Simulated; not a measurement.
TiAu:

```
Au Ti
1.0
     3.25400    0.00000    0.00000
     0.00000    3.25400    0.00000
     0.00000    0.00000    3.25400
Au Ti
1 1
Direct
  0.00000 0.00000 0.00000
  0.50000 0.50000 0.50000
```

Measurements of this composition are mostly on another form, of space group No. 51.

Base run:

* Program: an electronic-structure code
* Functional: r2SCAN
* Potentials or basis: all-electron LAPW, scalar-relativistic
* Cutoff: 245 eV
* Density cutoff: 979 eV
* Basis error allowed: 0.001 eV/atom
* k mesh: 8 × 8 × 8
* Occupations: fermi-dirac, width 0.05 eV
* Spin: no spin polarisation

Its results: pressure -1.8 GPa.

Problem. The run is repeated on the same cell with these changes: functional from r2SCAN to PBEsol. What comes out?

Solution. Pressure -5.0 GPa.

Not every run made on this cell is shown here.

Of two timed runs behind this (inputs of 2 atoms), the shorter took 21 s of wall time and the longer 47 s, on one thread of AMD EPYC 7R43 (Zen 3) or Intel Xeon at 2.5 GHz (Skylake/Cascade Lake). The hosts were shared with other jobs. The program was a development build.
